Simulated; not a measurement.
# LiZnBO3: a ladder of calculations

Cell of run 1: a computed structure from the Materials Project (it need not be an observed phase), taken as it stands.

```
Li Zn B O
1.0
     5.06329    0.00000    0.00000
     2.53066    4.38766    0.00000
     0.11502   -0.06114   11.50253
Li Zn B O
4 4 4 12
Direct
  0.64467 0.34813 0.46763
  0.65050 0.36896 0.28306
  0.32858 0.64047 0.68616
  0.34342 0.64912 0.06434
  0.99805 0.33087 0.66032
  0.32009 0.01901 0.87709
  0.99527 0.67723 0.37452
  0.69562 0.98467 0.09082
  0.99176 0.66964 0.87420
  0.32767 0.01100 0.37477
  0.67152 0.98039 0.62948
  0.01484 0.33270 0.12062
  0.98321 0.41328 0.83482
  0.58635 0.04436 0.36564
  0.65687 0.26327 0.62544
  0.73317 0.34484 0.12521
  0.94652 0.71872 0.60104
  0.27330 0.06124 0.08938
  0.72867 0.92122 0.91653
  0.03648 0.26907 0.38288
  0.26541 0.66764 0.87295
  0.36077 0.71987 0.37548
  0.41155 0.96666 0.65851
  0.03071 0.59266 0.14911
```

Atom numbers follow the list; atoms alike are taken as one site, whose name carries the number of the first.

All runs are DFT with the program (plane waves and PAW, scalar-relativistic unless spin–orbit coupling is named, Γ-centred meshes, Fermi–Dirac smearing where given) in this cell.

Run 1: PBE, atoms as given; 420 eV, 5×5×2 k-points, smearing 0.02 eV.
Run 2: r2SCAN, atoms as given; 500 eV, 5×5×2 k-points, smearing 0.02 eV.
Run 3: LDA, atoms as given; 420 eV, 5×5×2 k-points, smearing 0.02 eV.

| run | O14 V_zz (η) | O17 V_zz (η) | O20 V_zz (η) | O23 V_zz (η) | O24 V_zz (η) |
| --- | --- | --- | --- | --- | --- |
| 1 | 6.26 (0.18) | 5.55 (0.96) | 6.34 (0.04) | 6.37 (0.80) | -6.20 (0.88) |
| 2 | ? | ? | ? | ? | ? |
| 3 | 6.00 (0.19) | -5.31 (0.99) | 6.08 (0.04) | 6.11 (0.85) | -6.06 (0.85) |

V_zz in 10²¹ V/m²; 5 of the 24 sets of like atoms are followed.

Problem. Estimate the row of run 2.

Solution. O14: 6.26 (0.17); O17: 5.59 (0.97); O20: 6.35 (0.03); O23: 6.39 (0.83); O24: -6.28 (0.87). It lies nearest to run 1, from whose tensors on these sites it differs by 0.33 at most (largest principal value of the difference, on O20). On some sites the largest principal value moves to another axis from run to run, and the sign of V_zz can flip with it. On O17 η is near 1, so the change of sign is little more than a relabelling of axes.

In runs 2, 3 the atoms aren't at the calculated equilibrium (largest force 0.52, 0.64 eV/Å). The cell isn't the equilibrium one in runs 2, 3 (calculated pressure -6, -10 GPa), and the entry's cell may itself be off.

Timing: 3 timed runs behind this (inputs of 24 atoms) needed 1.7 to 3.4 min of wall time each, on one thread of Arm Neoverse V2. Launch command: `dft run input.yaml --threads 1 --pin off --max-ram 2560MiB --backend cpu --events-out ev --progress --plain --runs-dir out`. The hosts were shared with other jobs. The program was a development build.
